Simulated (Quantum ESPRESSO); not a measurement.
The system is ScF3.

```
CELL_PARAMETERS angstrom
4.01245 0.00000 0.00000
0.00000 4.01245 0.00000
0.00000 0.00000 4.01245
ATOMIC_POSITIONS crystal
Sc 0.00000 0.00000 0.00000
F 0.00000 0.00000 0.50000
F 0.00000 0.50000 0.00000
F 0.50000 0.00000 0.00000
```

Base run:

| Property | Result |
| --- | --- |
| Program | Quantum ESPRESSO 7.5 |
| Functional | LDA |
| Potentials or basis | GBRV 1.5 LDA |
| Cutoff | 612 eV |
| Density cutoff | 4898 eV |
| k mesh | 4 × 4 × 4 |
| Occupations | fermi-dirac, width 0.05 eV |
| Spin | no spin polarisation |

Its results: band gap on the k mesh 6.21 eV, indirect (least direct gap 6.75 eV); pressure -3.0 GPa; electronic dielectric tensor (diagonal) 2.27.

The run is repeated on the same cell with these changes: k mesh from 4 × 4 × 4 to 2 × 2 × 2. What comes out?

Band gap on the k mesh 6.07 eV, indirect (least direct gap 6.61 eV); pressure -2.1 GPa; electronic dielectric tensor (diagonal) 2.51.

Caveats: some runs use coarse meshes; on a mesh that holds Γ this program's dielectric tensor can be off by some percent beyond the error of the mesh.

A k mesh can miss the band edges.

Time and hardware: of two timed runs behind this (inputs of 4 atoms), the shorter took 93 s of wall time and the longer 2.7 min, on one thread of Intel Xeon at 2.5 GHz (Skylake/Cascade Lake). The hosts were shared, so the times are rough.
